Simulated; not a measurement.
## BaF2 with Na replacing Ba: which input changes reach the field gradients?

Cell: a supercell of BaF2 (fluorite type, Fm-3m) built from a Materials Project structure (computed, not necessarily an observed phase), with all atoms left at the host's positions.

Space group Fm-3m (No. 225); a = 12.4515 Å.

| site | Wyckoff | site symmetry | x | y | z |
| --- | --- | --- | --- | --- | --- |
| Na | 4a | m-3m | 0.0000 | 0.0000 | 0.0000 |
| Ba2 | 24d | m.mm | 0.2500 | 0.2500 | 0.0000 |
| Ba8 | 4b | m-3m | 0.5000 | 0.5000 | 0.5000 |
| F9 | 32f | .3m | 0.1250 | 0.1250 | 0.1250 |
| F12 | 32f | .3m | 0.6250 | 0.3750 | 0.3750 |

One atom of each set is listed; the run and its k-mesh use a cell of 24 atoms with edges of 8.80, 8.80, 8.80 Å.

Reference run. Level of theory: DFT, PBE, plane waves and PAW, scalar-relativistic, collinear spin, 420 eV cutoff, Γ-centred 3×3×3 k-points, Fermi–Dirac smearing 0.01 eV. Start moments as typed (μB): 1 on each Na, none on the rest.

It gives V_zz (10²¹ V/m²) Ba2 1.25 (η 0.44), F9 0.38 (η 0.00), among others. Each of these runs changes the input as listed (caps on SCF iterations aside):

A. basis.ecutwfc: not typed → 36.7 Ry
B. kpoints.mp_grid.grid: [3, 3, 3] → [4, 4, 4]; hamiltonian.dispersion: not typed → d3bj

Problem. Which of these changes matter for the gradients?

Solution. 

| run | Ba2 V_zz (η) | F9 V_zz (η) | largest change of a gradient tensor, all atoms | note |
| --- | --- | --- | --- | --- |
| A | 1.26 (0.44) | 0.38 (0.00) | 0.00 | converged |
| B | 1.15 (0.54) | 0.45 (0.00) | 0.11 | converged |

Run B moves them most, on Ba2 (V_zz from 1.25 to 1.15); against its own size the tensor moves most on F9 among sites above 0.3 (by 0.07, V_zz from 0.38 to 0.45).

In run B the shift comes from kpoints.mp_grid.grid: the other keys steer the path to self-consistency or leave the density as it is.

On the reference run: The defect repeats with the cell of 24 atoms, so it feels its images: sites between two images don't show the values beside a lone defect, and zeros or small values of η there can come from the images' arrangement. The defect cell has no gap above 0.1 eV on its mesh, so the values can hang on the smearing and the k-mesh. Without spin–orbit coupling (the program notes it for Ba) the gradients can shift by some per cent, and by up to a factor of two, as the program warns. The run lost most of its start moments on Na; a state with other moments may lie lower. The neighbours have not yet relaxed around the defect (largest force 0.012 eV/Å), so a real crystal will differ.

Run times: 3 timed runs behind this (inputs of 24 atoms) took 42 to 71 s of wall time each, on one thread of Intel Xeon 6975P-C (Granite Rapids). Launch command: `dft run input.yaml --threads 1 --pin off --max-ram 3072MiB --backend cpu --events-out ev --progress --plain --runs-dir out`. The machines were shared, and the program was a development build.
